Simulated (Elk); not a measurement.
An Elk run on Ga with settings drawn from a wide range, so not all are converged; totals and levels move with the basis, and no second program has checked them. All numbers below come from DFT, LDA (Perdew-Wang), all-electron APW+lo, Dirac cores, scalar-relativistic bands (Elk 11.2.3 with local patches). Elk's input is in atomic units.

Command: `OMP_NUM_THREADS=1 elk` The run took 11 s on 1 thread of Arm Neoverse N1, with other jobs on the host, peak memory 0.06 GiB.

```
tasks
  0
  110
  115

xctype
  3

rgkmax
  6

gmaxvr
  16

lmaxapw
  10

lmaxo
  8

lmaxi
  2

nrmtscf
  1.5

nempty
  6

epspot
  1e-07

epsengy
  1e-05

maxscl
  100

swidth
  0.0005

stype
  3

lradstp
  4

mixtype
  3

hmaxvr
  6

tforce
  .true.

sppath
  './'

avec
  -2.61613442733 2.61613442733 4.36758006369
  2.61613442733 -2.61613442733 4.36758006369
  2.61613442733 2.61613442733 -4.36758006369

atoms
  1
  'Ga.in'
  1
  0.000000000000 0.000000000000 0.000000000000   0.000 0.000 0.000

ngridk
  9 9 9
```

Muffin-tin radii in the species files: Ga 2.40 bohr.

Structure from Materials Project entry mp-140 (possibly hypothetical), not relaxed further.

INFO.OUT:

```
┌─────────────────────────┐
│ Elk code version 11.2.3 │
└─────────────────────────┘

All units are atomic (Hartree, Bohr, etc.)

┌─────────────────────────────────────────────────┐
│ Ground-state run starting from atomic densities │
└─────────────────────────────────────────────────┘

Lattice vectors :
  -2.616134427       2.616134427       4.367580064
   2.616134427      -2.616134427       4.367580064
   2.616134427       2.616134427      -4.367580064

Reciprocal lattice vectors :
 -0.9263204816E-17   1.200852915      0.7192982402
   1.200852915     -0.9263204816E-17  0.7192982402
   1.200852915       1.200852915      0.2000751352E-16

Unit cell volume      :    119.5696556
Brillouin zone volume :    2.074524780

Muffin-tin inner radius fraction :   0.1000000000E-01

Nuclei treated as point charges

Species : 1 (Ga)
 parameters loaded from : Ga.in
 name : gallium
 nuclear charge    :   -31.00000000
 electronic charge :    31.00000000
 atomic mass :    127097.2539
 muffin-tin radius :    2.400000000
 number of radial points in muffin-tin :    749
 inner part over the whole radius :   0.9513371675E-02
 number on inner part of muffin-tin    :    533
 approximate nuclear radius :   0.7562051033E-04
 number of mesh points to nuclear radius :    268
 atomic positions (lattice), magnetic fields (Cartesian) :
  1 :   0.00000000  0.00000000  0.00000000    0.00000000  0.00000000  0.00000000

Total number of atoms per unit cell :    1
Total muffin-tin volume :    57.90583579
 ratio of muffin-tin to unit cell volume :   0.4842853775

Spin treatment :
 spin-unpolarised

Number of Bravais lattice symmetries :   16
Number of crystal symmetries         :   16
Crystal has inversion symmetry
Real symmetric eigensolver will be used

k-point grid :      9     9     9
k-point offset :    0.000000000       0.000000000       0.000000000
k-point set is reduced with full crystal symmetry group
Total number of k-points :       75

Muffin-tin radius times maximum |G+k| :    6.000000000
 using average radius
Maximum |G+k| for APW functions       :    2.500000000
Maximum (1/2)|G+k|²                   :    3.125000000
Maximum |G| for potential and density :    16.00000000
Constant for pseudocharge density :   10
 order of it for each species :   17
 order of it for pair densities of each species (exact exchange by exxq0 0: 19) :    5
Radial integration step length :    4

G-vector grid sizes :     30    30    30
Number of G-vectors :     8283

Maximum angular momentum used for
 APW functions            :   10
 outer part of muffin-tin :    8
 inner part of muffin-tin :    2

Total nuclear charge    :   -31.00000000
Total core charge       :    18.00000000
Total valence charge    :    13.00000000
Total excess charge     :    0.000000000
Total electronic charge :    31.00000000

Effective Wigner radius, rₛ :   0.9728746601

Number of empty states         :      6
Total number of valence states :     13
Total number of core states    :     18

Third-order local-orbitals added for an l without core states : T
Total number of local-orbitals :     19

Exchange-correlation functional :      3     0     0
 Perdew-Wang/Ceperley-Alder, Phys. Rev. B 45, 13244 (1992)
 gradient requirement :    0
 local density approximation (LDA)

Smearing type :    3
 Fermi-Dirac
Smearing width :   0.5000000000E-03
Effective electronic temperature (K) :    157.8875124

Mixing type :    3
 Broyden mixing, J. Phys. A: Math. Gen. 17, L317 (1984)

Kohn-Sham potential initialised from atomic data

┌──────────────────────────────┐
│ Self-consistent loop started │
└──────────────────────────────┘

┌─────────────────┐
│ Loop number : 1 │
└─────────────────┘

Energies :
 Fermi                       :     0.14387834085664
 sum of occupied eigenvalues :     -1115.3548547134
 electron kinetic            :      1978.1431288456
 core electron kinetic       :      1844.1263231967
 Coulomb                     :     -3846.7810955753
 Coulomb potential           :     -2996.4774984085
 nuclear-nuclear             :     -281.43893926296
 electron-nuclear            :     -4141.4842887059
 Hartree                     :      576.14213239361
 Madelung                    :     -2348.5423463710
 xc potential                :     -97.020485150524
 exchange                    :     -70.020326448116
 correlation                 :     -2.7714578078803
 electron entropic           :    -0.21346582032060E-04
 total energy                :     -1941.4297723322

Density of states at Fermi energy :    25.87465361
 (states/Hartree/unit cell)

Estimated indirect band gap :   0.2404215876E-02
 from k-point 8 to k-point 17
Estimated direct band gap   :   0.4032819884E-01
 at k-point 57

Charges :
 core                        :    18.00000000
 valence                     :    13.00000000
 interstitial                :    1.395160991
 muffin-tins (core leakage)
  species : 1 (Ga)
   atom 1                    :    29.60483901     (  0.8112440843E-03)
 total in muffin-tins        :    29.60483901
 total calculated charge     :    30.99917142
 total charge                :    31.00000000
 error                       :   0.8285798684E-03

┌─────────────────┐
│ Loop number : 2 │
└─────────────────┘

Energies :
 Fermi                       :     0.14457581143105
 sum of occupied eigenvalues :     -1115.3483811779
 electron kinetic            :      1978.1716932912
 core electron kinetic       :      1844.1322661009
 Coulomb                     :     -3846.8040145974
 Coulomb potential           :     -2996.4698671756
 nuclear-nuclear             :     -281.43893926296
 electron-nuclear            :     -4141.5370845669
 Hartree                     :      576.17200923248
 Madelung                    :     -2348.5690810096
 xc potential                :     -97.050207293459
 exchange                    :     -70.021973065503
 correlation                 :     -2.7714973498113
 electron entropic           :    -0.21314682860199E-04
 total energy                :     -1941.4258130362

Density of states at Fermi energy :    25.84697159
 (states/Hartree/unit cell)

Estimated indirect band gap :   0.2405269901E-02
 from k-point 8 to k-point 17
Estimated direct band gap   :   0.4032675430E-01
 at k-point 57

Charges :
 core                        :    18.00000000
 valence                     :    13.00000000
 interstitial                :    1.394836427
 muffin-tins (core leakage)
  species : 1 (Ga)
   atom 1                    :    29.60516357     (  0.8106275748E-03)
 total in muffin-tins        :    29.60516357
 total calculated charge     :    30.99917203
 total charge                :    31.00000000
 error                       :   0.8279651909E-03

RMS change in Kohn-Sham potential (target) :   0.1692700988E-01 (  0.1000000000E-06)
Absolute change in total energy (target)   :   0.3959295991E-02 (  0.1000000000E-04)

[... loops left out ...]

┌──────────────────┐
│ Loop number : 15 │
└──────────────────┘

Energies :
 Fermi                       :     0.22636480832568
 sum of occupied eigenvalues :     -1113.4732113515
 electron kinetic            :      1979.0611955077
 core electron kinetic       :      1844.2129940081
 Coulomb                     :     -3847.5191840937
 Coulomb potential           :     -2996.0478136662
 nuclear-nuclear             :     -281.43893926296
 electron-nuclear            :     -4143.3629352371
 Hartree                     :      577.28269040635
 Madelung                    :     -2349.4952772606
 xc potential                :     -96.486593192972
 exchange                    :     -70.081748242139
 correlation                 :     -2.7730834564804
 electron entropic           :    -0.19955109719432E-04
 total energy                :     -1941.3128402397

Density of states at Fermi energy :    24.75127762
 (states/Hartree/unit cell)

Estimated indirect band gap :   0.2468269067E-02
 from k-point 8 to k-point 17
Estimated direct band gap   :   0.3962641167E-01
 at k-point 57

Charges :
 core                        :    18.00000000
 valence                     :    13.00000000
 interstitial                :    1.376932956
 muffin-tins (core leakage)
  species : 1 (Ga)
   atom 1                    :    29.62306704     (  0.7770418156E-03)
 total in muffin-tins        :    29.62306704
 total calculated charge     :    30.99920573
 total charge                :    31.00000000
 error                       :   0.7942684164E-03

RMS change in Kohn-Sham potential (target) :   0.2422973809E-08 (  0.1000000000E-06)
Absolute change in total energy (target)   :   0.4511366797E-05 (  0.1000000000E-04)

Convergence targets achieved

┌──────────────────┐
│ Loop number : 16 │
└──────────────────┘

Energies :
 Fermi                       :     0.22636480861155
 sum of occupied eigenvalues :     -1113.4732113366
 electron kinetic            :      1979.0611955285
 core electron kinetic       :      1844.2129940295
 Coulomb                     :     -3847.5191840918
 Coulomb potential           :     -2996.0478136724
 nuclear-nuclear             :     -281.43893926296
 electron-nuclear            :     -4143.3629352309
 Hartree                     :      577.28269040199
 Madelung                    :     -2349.4952772556
 xc potential                :     -96.486593192692
 exchange                    :     -70.081748242045
 correlation                 :     -2.7730834564722
 electron entropic           :    -0.19955109997140E-04
 total energy                :     -1941.3128402170

Density of states at Fermi energy :    24.75127782
 (states/Hartree/unit cell)

Estimated indirect band gap :   0.2468269074E-02
 from k-point 8 to k-point 17
Estimated direct band gap   :   0.3962641153E-01
 at k-point 57

Charges :
 core                        :    18.00000000
 valence                     :    13.00000000
 interstitial                :    1.376932958
 muffin-tins (core leakage)
  species : 1 (Ga)
   atom 1                    :    29.62306704     (  0.7770418144E-03)
 total in muffin-tins        :    29.62306704
 total calculated charge     :    30.99920573
 total charge                :    31.00000000
 error                       :   0.7942684153E-03

┌──────────────────────────────┐
│ Self-consistent loop stopped │
└──────────────────────────────┘

Warning : core states of species 1 leak from the muffin-tin :   0.7770418144E-03

Wrote STATE.OUT

Warning : forces can be off the total's slope at a low rgkmax or by a GGA

Forces :
 species :    1 (Ga)
  atom :    1
   Hellmann-Feynman          :     0.00000000    0.00000000   -0.00000000
   IBS                       :     0.00000000    0.00000000    0.00000000
   total force               :     0.00000000    0.00000000    0.00000000
   total magnitude           :     0.00000000
```

Elk prints its gap estimates for metals too, where they mean nothing.
